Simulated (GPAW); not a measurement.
Wanted: an ASE script for a GPAW 26.7.0 run.

```yaml
Task: single point
Functional: PBE
Potentials_or_basis: GPAW PAW data sets (gpaw-data 1.2.1)
Cutoff: 800 eV
Basis: pw
k_mesh: 7 × 7 × 7
Occupations: fermi-dirac, width 0.05 eV
Spin: collinear spin, ferromagnetic start
Starting_moments: "[0.0, 3.0, 0.0, 0.0, 0.0] μB"
Maxiter: 150
```

The system is BaFeO3.

```
CELL_PARAMETERS angstrom
4.02000 0.00000 0.00000
0.00000 4.02000 0.00000
0.00000 0.00000 4.02000
ATOMIC_POSITIONS crystal
Ba 0.00000 0.00000 0.00000
Fe 0.50000 0.50000 0.50000
O 0.50000 0.00000 0.50000
O 0.00000 0.50000 0.50000
O 0.50000 0.50000 0.00000
```

These files were run (other wordings do the same):

run.py

```python
from ase import Atoms
from ase.dft.bandgap import bandgap
from ase.io import write
from ase.units import GPa
from gpaw import GPAW, PW

atoms = Atoms(['Ba', 'Fe', 'O', 'O', 'O'],
              cell=[[4.02, 0.0, 0.0],
                    [0.0, 4.02, 0.0],
                    [0.0, 0.0, 4.02]],
              scaled_positions=[[0.0, 0.0, 0.0],
                                [0.5, 0.5, 0.5],
                                [0.5, 0.0, 0.5],
                                [0.0, 0.5, 0.5],
                                [0.5, 0.5, 0.0]],
              pbc=True)
atoms.set_initial_magnetic_moments([0.0, 3.0, 0.0, 0.0, 0.0])

calc = GPAW(mode=PW(800),
            xc='PBE',
            kpts={'size': (7, 7, 7), 'gamma': True},
            occupations={'name': 'fermi-dirac', 'width': 0.05},
            nbands=33,
            convergence={'density': 1e-05, 'energy': 1e-05},
            maxiter=150,
            txt='gpaw.txt')
atoms.calc = calc
energy = atoms.get_potential_energy()
forces = atoms.get_forces()
stress = atoms.get_stress()
calc.write('gs.gpw')
write('result.traj', atoms)
print(f'Energy: {energy:.6f} eV')
print('Forces (eV/A):')
print(forces.round(4))
print('Stress (GPa):', (stress / GPa).round(3))
print('Moments:', calc.get_magnetic_moments().round(3))
print('Fermi level:', round(calc.get_fermi_level(), 4), 'eV')
print(f'Gap: {bandgap(calc)[0]:.4f} eV, direct: {bandgap(calc, direct=True)[0]:.4f} eV')
```

Potentials or basis: GPAW PAW data sets (gpaw-data 1.2.1), pw.

Run with:

```sh
$ OMP_NUM_THREADS=1 python run.py
```

Results of the run:

| Property | Result |
| --- | --- |
| Pressure | -4.3 GPa |
| Band gap on the k mesh | none (metal or under the smearing width) |
| Net moment | 3.86 μB per cell |
| Site moments | Ba +0.01; Fe +3.16; O +0.13 μB |

Caveat: a cell with one magnetic atom can't hold antiferromagnetic order, which such compounds often take; semilocal functionals often make such compounds metallic where correlation or magnetic order opens a gap, which also shifts bond lengths.

It took 84 s on 1 thread of Arm Neoverse V2, on a shared host, peak memory 0.27 GiB.
